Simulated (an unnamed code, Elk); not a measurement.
## Changing the Hamiltonian for BeSe

```
Be Se
1.0
     0.00000    2.53500    2.53500
     2.53500    0.00000    2.53500
     2.53500    2.53500    0.00000
Be Se
1 1
Cartesian
  0.0000 0.0000 0.0000
  3.8025 3.8025 3.8025
```

Atom numbers follow the list: Be1, Se2.

The cell comes from COD entry 9008837, which wasn't checked; take it as a given geometry. It differs from other determinations.

The calculation used DFT, PBE, all-electron APW+lo, Dirac cores, scalar-relativistic bands in Elk 11.2.3 with local patches.

Settings: a Γ-centred 8×8×8 k mesh, Fermi–Dirac smearing of 0.0136 eV, R·Kmax = 8 on the mean sphere radius, lmax = 10, no spin polarisation; the unnamed code's LAPW agrees with Elk's plain run of this crystal within 0.15 eV in the gap (where the two part, Elk's levels and gaps are left out).

Sphere radii are held at Be 1.63, Se 2.17 bohr in all runs.

| run | gap on the k mesh (eV) | sphere charge Be1 (e) | sphere charge Se2 (e) |
| --- | --- | --- | --- |
| base (PBE) | ? | 2.594 | 31.969 |
| functional PBEsol | 2.39 | 2.590 | 31.963 |
| functional LDA | 2.39 | 2.596 | 31.976 |
| spin-orbit coupling on | 2.39 | 2.594 | 31.969 |
| TB-mBJ exchange potential | ? | 2.537 | 32.029 |
| TB-mBJ exchange potential and spin-orbit coupling | ? | 2.537 | 32.029 |

Task: Fill in "gap on the k mesh (eV)" for the row "TB-mBJ exchange potential and spin-orbit coupling".

Result: 3.31.

Task: Give the missing entry: row "base (PBE)", column "gap on the k mesh (eV)".

Result: 2.54.

Task: What belongs in the row "TB-mBJ exchange potential", column "gap on the k mesh (eV)"?

Result: 3.44.

TB-mBJ is a potential without an energy functional, made for band gaps.

Wall-clock times with 2 atoms in the input: unnamed code, 12 s, on one thread of Intel Xeon Platinum 8259CL (Skylake/Cascade Lake) or Intel Xeon Platinum 8488C (Sapphire Rapids), where recorded. Each time covers all that its run computed. Some hosts were shared, and the unnamed code was a development build.
